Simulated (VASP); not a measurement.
Here is a VASP 6.6.1 calculation.

File INCAR:

```
ALGO = Normal
EDIFF = 1E-7
ENCUT = 520
GGA = PS
ISIF = 2
ISMEAR = -1
LASPH = True
LCHARG = False
LREAL = False
LWAVE = False
NBANDS = 18
NELM = 100
PREC = Accurate
SIGMA = 0.05
```

The input KPOINTS:

```
k-points
0
Gamma
  9 9 4
```

POSCAR

```
TaSe2
1.0
    3.5098476785      0.0000000000      0.0000000000
   -1.7549238393      3.0396172530      0.0000000000
    0.0000000000      0.0000000000      6.5995988500
Ta Se
1 2
Direct
    0.0000000000      0.0000000000      0.0000000000
    0.3333333333      0.6666666667      0.2466072700
    0.6666666667      0.3333333333      0.7533927300
```

Potentials or basis: VASP PAW PBE potentials, release 64 (Ta_pv, Se).

Command:

```bash
$ cat potpaw_PBE.64/Ta_pv/POTCAR potpaw_PBE.64/Se/POTCAR > POTCAR
$ mpirun -np 1 vasp_std > vasp.out
```

Q: Predict the pressure.

A: -2.4 GPa.

Q: Predict the band gap on the k mesh.

A: None (metal or under the smearing width).

Forces on the atoms (eV/Å):
```
Ta   0.000  0.000  0.000
Se   0.000  0.000  0.059
Se   0.000  0.000 -0.059
```

Caveat: the PAW data sets were made with another functional, which shifts forces and pressure a little; this functional lacks dispersion, which binds the layers, so the pressure and a relaxed spacing across them are unreliable. Spin-orbit coupling is left out, which matters for the levels of Ta.

Run time: the PBEsol single point behind this (3 atoms in its input) took 26 s (wall time) on one MPI rank of Intel Xeon 6975P-C (Granite Rapids). The host was shared with other jobs.
